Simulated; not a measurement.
TiPt, 2 atoms in the cell. The structure is cubic, space group Pm-3m (No. 221). The conventional cell has a = 3.192 Å, b = 3.192 Å, c = 3.192 Å, α = 90.00°, β = 90.00°, γ = 90.00°. Around Pt (site symmetry m-3m) lie 8 Ti at 2.76 Å. Ti (site symmetry m-3m) has 8 Pt at 2.76 Å as nearest neighbours. 

```yaml
Program: an electronic-structure code
Task: single point
Functional: PBE
Potentials_or_basis: all-electron LAPW, scalar-relativistic
Cutoff: 255 eV (chosen from the basis error)
Basis_error_allowed: 0.001 eV/atom
k_mesh: 8 × 8 × 8
Occupations: fermi-dirac, width 0.05 eV
Spin: no spin polarisation
```

Potentials or basis: all-electron LAPW, scalar-relativistic.

Run with:

```bash
$ dft run input.yaml --threads 1 --pin off --max-ram 3072MiB --backend cpu --events-out ev --progress --plain --runs-dir out
```

Hardware: 1 thread of Intel(R) Xeon(R) Processor @ 2.50GHz (Skylake/Cascade Lake), with other jobs on the host.

Question: Estimate the wall time of this run.

Answer: It took 31 s on 1 thread of Intel(R) Xeon(R) Processor @ 2.50GHz (Skylake/Cascade Lake), on a shared host, peak memory 0.35 GiB. Counts: scf iterations 11, plane waves 305, k points 35, bands 33.
